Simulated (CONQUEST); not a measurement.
ZnIn2Te4 in CONQUEST: convergence with k mesh

Input of the first run (k mesh 1 × 1 × 1); the others differ in this setting and in those tied to it:

The input Conquest_input:

```
IO.Title ZnIn2Te4
IO.Coordinates coords.dat
IO.FractionalAtomicCoords T
IO.Iprint 2
IO.Iprint_init 1
General.NumberOfSpecies 3
General.PseudopotentialType hamann
AtomMove.TypeOfRun static
AtomMove.FullStress T
Grid.GridCutoff 120
DM.SolutionMethod diagon
Diag.MPMesh T
Diag.GammaCentred T
Diag.MPMeshX 1
Diag.MPMeshY 1
Diag.MPMeshZ 1
Diag.kT 0.00183747
minE.SCTolerance 1e-6
SC.MaxIters 100
IO.AtomChargeOutput T
SC.KerkerPreCondition T
SC.KerkerFactor 0.3
SC.LinearMixingFactor 0.3
%block ChemicalSpeciesLabel
1 127.600 Te
2 114.820 In
3 65.390 Zn
%endblock
```

File coords.dat:

```
   11.5689033350     0.0000000000     0.0000000000
    0.0000000000    11.5689033350     0.0000000000
    0.0000000000     0.0000000000    23.1302477654
14
  0.2490730000   0.7493280000   0.3751350000 1 T T T
  0.7490730000   0.2493280000   0.8751350000 1 T T T
  0.2511010000   0.2519420000   0.6260530000 1 T T T
  0.7511010000   0.7519420000   0.1260530000 1 T T T
  0.2492455000   0.7481725000   0.8741655000 1 T T T
  0.7492455000   0.2481725000   0.3741655000 1 T T T
  0.2483090000   0.2500190000   0.1244800000 1 T T T
  0.7483090000   0.7500190000   0.6244800000 1 T T T
  0.4981935000   0.0012855000   0.7499065000 2 T T T
  0.9981935000   0.5012855000   0.2499065000 2 T T T
  0.4984025000   0.5026665000   0.9987045000 2 T T T
  0.9984025000   0.0026665000   0.4987045000 2 T T T
  0.4972385000   0.4992635000   0.4991365000 3 T T T
  0.9972385000   0.9992635000   0.9991365000 3 T T T
```

Potentials or basis: PseudoDojo NC PBE, SZP, grid cutoff 120 Ha.

Launch:

```sh
$ OMP_NUM_THREADS=1 Conquest
```

The cell isn't the ideal one: atoms moved at random.

Hardware: 1 thread of AMD EPYC 9R45 96-Core Processor (Zen 5), on a shared host.

The values tried are 1 × 1 × 1, 2 × 2 × 1, 3 × 3 × 2, 4 × 4 × 2, 5 × 5 × 3, 6 × 6 × 3, 7 × 7 × 4, loosest first. From which on does the gap on the mesh stay within 0.01 eV of the tightest run that finished?

From 3 × 3 × 2 on.

| k mesh | energy less the tightest run, at zero smearing (meV/atom) | pressure (GPa) | gap on the mesh (eV) | SCF cycles | CPU time (s) | peak memory (GiB) |
| --- | --- | --- | --- | --- | --- | --- |
| 1 × 1 × 1 | 241.02 | 12.02 | 1.353 | 15 | 59 | 2 |
| 2 × 2 × 1 | 42.68 | 10.72 | 1.361 | 15 | 63 | 2 |
| 3 × 3 × 2 | 1.46 | 10.35 | 1.378 | 15 | 75 | 2 |
| 4 × 4 × 2 | 0.54 | 10.34 | 1.379 | 15 | 90 | 2 |
| 5 × 5 × 3 | 0.04 | 10.34 | 1.379 | 15 | 100 | 2 |
| 6 × 6 × 3 | 0.02 | 10.34 | 1.379 | 15 | 140 | 2 |
| 7 × 7 × 4 | 0.00 | 10.34 | 1.379 | 15 | 210 | 2 |

Against the tightest run, the energy stays within 1 meV/atom from 4 × 4 × 2 on; the pressure stays within 0.1 GPa from 3 × 3 × 2 on. Meshes of other sizes hit other points, so gaps and Fermi surfaces needn't settle smoothly. The tightest run that finished is the yardstick and may itself not be fully converged.

Caveat, for the tightest run too: the atomic basis is small; the real-space grid is too coarse here: the forces don't sum to zero and aren't listed, and the energy moves when atoms move against the grid; spin-orbit coupling is left out, which moves the levels of the heavy elements; an odd mesh through Γ misses points on the zone boundary, where band edges often lie; the basis of atomic orbitals isn't converged, which shifts pressures, moduli and gaps.
